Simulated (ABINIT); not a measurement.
**Au: equation of state with PBEsol**

Crystal: Au.

```
Au
1.0
    -1.65727    1.65727    1.65727
     1.65727   -1.65727    1.65727
     1.65727    1.65727   -1.65727
Au
1
Direct
  0.00000 0.00000 0.00000
```

This isn't the form of Au at room conditions, which is fcc.

| Quantity | Value |
| --- | --- |
| Program | ABINIT 10.8.3 (patched build) |
| Task | equation of state |
| Functional | PBEsol |
| Potentials or basis | JTH PAW PBE v2.0 |
| Cutoff | 544 eV |
| k mesh | 11 × 11 × 11 |
| Occupations | fermi-dirac, width 0.05 eV |
| Spin | no spin polarisation |
| Fine-grid cutoff | 1088.46 eV |

- Equilibrium volume: 17.16 Å³/atom (rough: see the caveat)
- Bulk modulus: 170 GPa (rough)

Energy against volume, from the lowest point:
```tsv
volume (Å³/atom)	energy (meV/atom)
17.115	0.00
17.479	2.87
17.843	12.94
18.207	29.28
18.571	50.97
18.935	77.26
19.299	107.53
```

Run time: 91 s on 1 thread of Arm Neoverse V1, with other jobs on the host, peak memory 0.13 GiB.

Caveat: pressures at fixed basis lie under the slope of the energies; the minimum lies near or beyond the end of the volumes run; the PAW data sets were made with another functional, which shifts forces and pressure a little. Spin-orbit coupling is left out, which matters for the levels of Au.
